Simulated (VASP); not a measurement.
Set up this calculation in VASP 6.6.1, as the native input.

- Task: electrostatic potential
- Functional: r2SCAN
- Dispersion: D3(BJ)
- Potentials or basis: VASP PAW PBE potentials, release 64 (Te, Si)
- Cutoff: 520 eV
- k mesh: 8 × 8 × 4
- Occupations: fermi-dirac, width 0.02 eV
- Spin: no spin polarisation
- Further INCAR settings: ALGO = Normal; EDIFF = 1e-06

The structure of SiTe2 lies in POSCAR:

```
SiTe2
1.0
    3.8504822966      0.0000000000      0.0000000000
   -1.9252411483      3.3346154857      0.0000000000
    0.0000000000      0.0000000000      7.1722429566
Te Si
2 1
Direct
    0.6666666667      0.3333333333      0.2265916000
    0.3333333333      0.6666666667      0.7734084000
    0.0000000000      0.0000000000      0.0000000000
```

The cell comes from a database or a generator and needn't be the stable form of this composition.

The cell isn't the ideal one: volume scaled by 1.04.

These files were run (other wordings do the same):

INCAR

```
PREC = Accurate
ENCUT = 520
EDIFF = 1E-6
ISMEAR = -1
SIGMA = 0.02
LREAL = False
LASPH = True
NELM = 80
ALGO = Normal
ISIF = 2
LWAVE = False
LCHARG = True
METAGGA = R2SCAN
LMIXTAU = True
IVDW = 12
VDW_S6 = 1.0
VDW_S8 = 0.78981345
VDW_A1 = 0.49484001
VDW_A2 = 5.73083694
LVHAR = True
```

KPOINTS

```
regular mesh
0
Gamma
  8 8 4
```

Potentials or basis: VASP PAW PBE potentials, release 64 (Te, Si).

Launch:

```console
$ cat potpaw_PBE.64/Te/POTCAR potpaw_PBE.64/Si/POTCAR > POTCAR
$ mpirun -np 1 vasp_std > vasp.out
```

It gave:

```
Pressure                   : -2.9 GPa
Largest force              : 0.213 eV/Å
Band gap on the k mesh     : none (metal or under the smearing width)
Dispersion energy per atom : -0.173 eV
```

Caveat: the PAW data sets were made with another functional, which shifts forces and pressure a little.

Run time: 110 s on 1 thread of AMD EPYC 9R45 (Zen 5), with other jobs on the host, peak memory 0.22 GiB.
